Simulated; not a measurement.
Field gradients at the nuclei in Tl4O3

The cell is a Materials Project structure (computed, not necessarily an observed phase), taken as it stands.

```xyz
14
Lattice="7.7467 0.0000 0.0000 0.0000 3.5029 0.0000 -3.6479 0.0000 10.4463" Properties=species:S:1:pos:R:3 pbc="T T T"
Tl    1.1001    2.6272    6.3539
Tl    2.9987    0.8757    4.0924
Tl   -0.7553    0.8757    3.8873
Tl    4.8540    2.6272    6.5590
Tl   -0.7334    0.8757    8.8375
Tl    4.8322    2.6272    1.6088
Tl    2.8002    0.8757    9.0374
Tl    1.2986    2.6272    1.4090
O    -0.3930    0.8757    6.2664
O     4.4918    2.6272    4.1799
O     3.0425    0.8757    1.8629
O     1.0563    2.6272    8.5834
O     2.7146    0.8757    6.3607
O     1.3842    2.6272    4.0856
```

Atoms are numbered from 1 in the order listed; like atoms form one site, named after its first atom.

The numbers come from a DFT calculation (r2SCAN, plane waves and PAW, scalar-relativistic, 500 eV cutoff, Γ-centred 4×9×3 k-points, Fermi–Dirac smearing 0.05 eV).

Conventions: |V_zz| ≥ |V_yy| ≥ |V_xx|, η = (V_xx − V_yy)/V_zz, C_Q = eQV_zz/h. Directions are in the Cartesian axes of the cell vectors above, for the atom listed; none is given where the gradient is under 0.02 or η is above 0.95.

(1) Give the quadrupolar parameters of the distinct sites.

Answers

(1) 

| site | first atom | first shell | V_zz (10²¹ V/m²) | η | direction of V_zz (x, y, z) |
| --- | --- | --- | --- | --- | --- |
| Tl1 | 1 | 6 O at 2.23–2.38 Å | 11.90 | 0.69 | 1.00 0.00 0.10 |
| Tl3 | 3 | 1 O at 2.41 Å; also 4 O at 2.77–3.07 Å | -29.5 | 0.25 | 0.30 0.00 0.95 |
| Tl5 | 5 | 3 O at 2.52–2.59 Å | -18.88 | 0.58 | 0.85 0.00 -0.53 |
| Tl7 | 7 | 3 O at 2.51–2.68 Å | -18.84 | 0.96 | – |
| O9 | 9 | 4 Tl at 2.30–2.59 Å; also 2 Tl at 3.07 Å | 2.29 | 0.73 | 0.00 1.00 0.00 |
| O11 | 11 | 5 Tl at 2.23–2.52 Å | 3.10 | 0.25 | -0.02 0.00 1.00 |
| O13 | 13 | 6 Tl at 2.29–2.77 Å | 2.09 | 0.57 | -0.14 0.00 0.99 |

At O11 and O13 V_zz points along its shortest bond, to Tl (within 1°) in each case. At Tl3 V_zz points along its bond to O (within 9°). At Tl5 V_zz stands upright on the plane through its three neighbours (within 1°).

Spin–orbit coupling is left out, which by the program's warning shifts gradients at and beside Tl by some per cent, and by up to a factor of two. Where η is near 1 the sign of V_zz means little.

Hardware: 1 thread of Arm Neoverse V1 (aarch64; 8 cores open to the job, memory cap 2.5 GiB, no GPU), a shared host with a load of 0.8 a core. Wall time 2.8 min, CPU time 2.8 min, peak memory 1.4 GiB.
